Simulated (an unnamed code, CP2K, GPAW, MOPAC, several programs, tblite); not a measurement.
**What each method gives for CdCl₂ (R-3m)**

A 3-atom cell of CdCl₂ started from a crystallographic database, relaxed with r2SCAN+rVV10 in the unnamed code, was computed with several methods. The symmetry is R-3m (No. 166, trigonal); a = 3.833 Å, c = 17.462 Å in the conventional setting, 24.68 Å³ an atom. Around Cd lie 6 Cl at 2.64 Å; around Cl lie 3 Cd at 2.64 Å. The values are computed, spin-unpolarised, and not measurements.

```cif
data_structure
_symmetry_space_group_name_H-M 'P 1'
_symmetry_Int_Tables_number 1
_cell_length_a 6.2270
_cell_length_b 6.2270
_cell_length_c 6.2270
_cell_angle_alpha 35.849
_cell_angle_beta 35.849
_cell_angle_gamma 35.849
_cell_volume 74.05
loop_
_atom_site_label
_atom_site_type_symbol
_atom_site_fract_x
_atom_site_fract_y
_atom_site_fract_z
_atom_site_occupancy
Cd1 Cd 0.00000 0.00000 0.00000 1
Cl1 Cl 0.25113 0.25113 0.25113 1
Cl2 Cl 0.74887 0.74887 0.74887 1
```

Gaps and times are for a single point on this cell; volume and bulk modulus come from each method's own relaxation or energy curve at fixed shape, which is too stiff where a cell has free coordinates or axes. Times are rough, from shared hosts (Arm Neoverse V1), and each method has its own mesh and cell size. A double dagger marks a value from a curve with shape and coordinates held. PM6 (MOPAC), PM7 (MOPAC), GFN1-xTB (tblite), GFN2-xTB (tblite) treat a cluster of cells at its zone centre, which samples few k points: where these miss a band edge, the gap comes out too large for that reason alone. Gaps from k meshes are read at a limited set of points (mesh, symmetry points, PBE's band edges), so each method's own least gap may be somewhat smaller. xTB and the PM methods were fitted mostly to molecules, and can miss a solid's gap by electronvolts. Minimal bases can be far off for gaps. Curves at held shape can't give the bulk modulus of a layered or molecular crystal, so none is listed. GLLB-SC's gap includes the derivative discontinuity. d marks a direct gap, i an indirect one (no mark: not told apart), a dash a value that wasn't computed or didn't pass its checks.

| method | kind | gap (eV) | own volume (Å³/atom) | bulk modulus (GPa) | atoms computed | processor time |
| --- | --- | --- | --- | --- | --- | --- |
| light PBE (260 eV and a coarse mesh) | light plane-wave | 3.52 i | – | – | 3 | 1.2 s |
| GFN1-xTB (tblite) | tight binding | 3.00 | 23.18‡ | – | 81 | – |
| PBE | semilocal | 3.52 i | – | – | 3 | 6 s |
| GFN2-xTB (tblite) | tight binding | 4.34 | 23.37‡ | – | 81 | – |
| PM6 (MOPAC) | semi-empirical | 3.38 | – | – | 81 | – |
| PBE/SZV (CP2K) | small basis | 3.40 i | – | – | 3 | – |
| PBE/single zeta (GPAW) | small basis | 3.42 i | – | – | 3 | – |
| PM7 (MOPAC) | semi-empirical | 7.58 | 22.75‡ | – | 81 | – |
| r2SCAN | semilocal | 4.16 i | – | – | 3 | 16 s |
| PBE/DZVP (CP2K) | small basis | 3.46 i | 26.49‡ | – | 3 | – |
| GLLB-SC (GPAW) | model potential | 5.99 | – | – | 3 | – |

Against r2SCAN (4.16 eV) and with closed or daggered gaps left aside, the nearest gap at the points sampled is that of GFN2-xTB (tblite) (+0.18 eV) and the farthest that of PM7 (MOPAC) (+3.42 eV). r2SCAN is only a yardstick of convenience: semilocal gaps usually lie below measured ones, which GLLB-SC and hybrids aim to mend.

Spin-orbit coupling is left out.
